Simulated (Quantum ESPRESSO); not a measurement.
LiBr: equation of state with PBEsol

LiBr:

```
Br Li
1.0
     0.00000    2.75065    2.75065
     2.75065    0.00000    2.75065
     2.75065    2.75065    0.00000
Br Li
1 1
Direct
  0.50000 0.50000 0.50000
  0.00000 0.00000 0.00000
```

| Property | Result |
| --- | --- |
| Program | Quantum ESPRESSO 7.5 |
| Task | equation of state |
| Functional | PBEsol |
| Potentials or basis | GBRV 1.5 PBEsol |
| Cutoff | 612 eV |
| Density cutoff | 4898 eV |
| k mesh | 8 × 8 × 8 |
| Occupations | fermi-dirac, width 0.05 eV |
| Spin | no spin polarisation |

```json
{
  "Equilibrium volume": "19.80 Å³/atom",
  "Bulk modulus": "29 GPa",
  "Pressure derivative of the bulk modulus": "4.4"
}
```

Energy against volume, from the lowest point:
```
volume (Å³/atom)  energy (meV/atom)
          19.563               0.12
          19.979               0.00
          20.395               1.38
          20.812               4.10
          21.228               8.02
          21.644              13.01
          22.060              18.95
```

All runs of the series together: 65 s on 2 threads of Intel(R) Xeon(R) Platinum 8259CL CPU @ 2.50GHz (Skylake/Cascade Lake) (shared host).
